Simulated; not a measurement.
A run of the program is set up as follows.

input.yaml

```yaml
crystal:
  lattice:
    - [6.50374274, -1.9294121456, 0.0]
    - [6.50374274, 1.9294121456, 0.0]
    - [-0.0588419204, 0.0, 4.0181868313]
  atoms:
    - { symbol: Nb, position: [0.14652102, 0.14652102, 0.06806072] }
    - { symbol: Nb, position: [0.85347898, 0.85347898, 0.93193928] }
    - { symbol: O, position: [0.31489838, 0.31489838, 0.99456797] }
    - { symbol: O, position: [0.68510162, 0.68510162, 0.00543203] }
    - { symbol: O, position: [0.0, 0.0, 0.0] }
    - { symbol: O, position: [0.149038, 0.149038, 0.51562655] }
    - { symbol: O, position: [0.850962, 0.850962, 0.48437345] }
hamiltonian:
  xc: pbe
  pseudopotentials: { kind: paw }
kpoints:
  mp_grid: { grid: [7, 7, 7] }
scf:
  occupations: { method: gaussian, width: 0.014 }
output:
  forces: true
  stress: true
  eigenvalues: true
```

Potentials or basis: built-in PAW.

Command:

```sh
$ dft run input.yaml --threads 4 --pin off --max-ram 11264MiB --backend cpu --events-out ev --progress --plain --runs-dir out
```

Task: Predict the pressure.

Result: -2.1 GPa.

Task: Predict the largest force.

Result: 0.527 eV/Å.

Task: Estimate the band gap on the k mesh.

Result: 2.27 eV, indirect (least direct gap 2.85 eV).

Forces on the atoms (eV/Å):
```
Nb  -0.079  0.000  0.326
Nb   0.079  0.000 -0.326
O    0.073  0.000 -0.044
O   -0.073  0.000  0.044
O    0.000  0.000  0.000
O   -0.062  0.000 -0.524
O    0.062  0.000  0.524
```

Caveat: odd divisions of the mesh miss points on the zone boundary, where band edges often lie, so the gap on the mesh can be too wide; the pressure holds a Pulay correction of +0.6 GPa for the finite cutoff. Expect the measured gap to be larger: semilocal functionals such as PBE lack the derivative discontinuity.

The PBE single point behind this (7 atoms in its input) took 5.2 s of wall time on 4 threads of Arm Neoverse V1, with a peak memory of 0.57 GiB. The host was shared, so the time is rough. The program was a development build.
